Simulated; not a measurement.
Here is a calculation.

Contents of input.yaml:

```yaml
crystal:
  lattice:
    - [3.864, 0.0, 0.0]
    - [0.0, 3.864, 0.0]
    - [0.0, 0.0, 3.864]
  atoms:
    - { symbol: Pt, position: [0.5, 0.5, 0.0] }
    - { symbol: Pt, position: [0.5, 0.0, 0.5] }
    - { symbol: Pt, position: [0.0, 0.5, 0.5] }
    - { symbol: Fe, position: [0.0, 0.0, 0.0], spin: 3.0 }
hamiltonian:
  xc: blyp
  pseudopotentials: { kind: paw }
  dispersion: d4
magnetization:
  spin_polarized: true
kpoints:
  mp_grid: { grid: [7, 7, 7] }
scf:
  occupations: { method: fermi_dirac, width: 0.05 }
output:
  forces: true
  stress: true
relax:
  f_tol: 0.01
  max_steps: 40
  cell: { stress_tol: 0.05 }
```

Potentials or basis: built-in PAW.

Command:

```sh
$ dft run input.yaml --threads 2 --pin off --max-ram 5632MiB --backend cpu --events-out ev --progress --plain --runs-dir out
```

**Question.** Estimate the absolute moment.

**Answer.** 4.38 μB per cell.

**Question.** Estimate the net moment.

**Answer.** 4.19 μB per cell.

The path:
| step | energy change (eV) | largest force (eV/Å) | volume (Å³) |
| --- | --- | --- | --- |
| 1 | 0.0000 | 0.0000 | 57.69 |
| 2 | -0.0518 | 0.0000 | 59.77 |
| 3 | -0.0528 | 0.0000 | 59.77 |

Caveat: the plane-wave basis is chosen anew once the cell has moved, so the energies of steps on either side of that aren't comparable; the PAW data sets come from PBE, with cores solved anew for the run's functional, which leaves a small shift of forces and pressure. Spin-orbit coupling is left out, which matters for the levels of Pt.

Timing: the BLYP+D4 cell relaxation behind this (4 atoms in its input) took 8.9 s (wall time) on 2 threads of Intel Xeon 6975P-C (Granite Rapids), with a peak memory of 0.49 GiB. The host was shared with other jobs. The program was a development build.
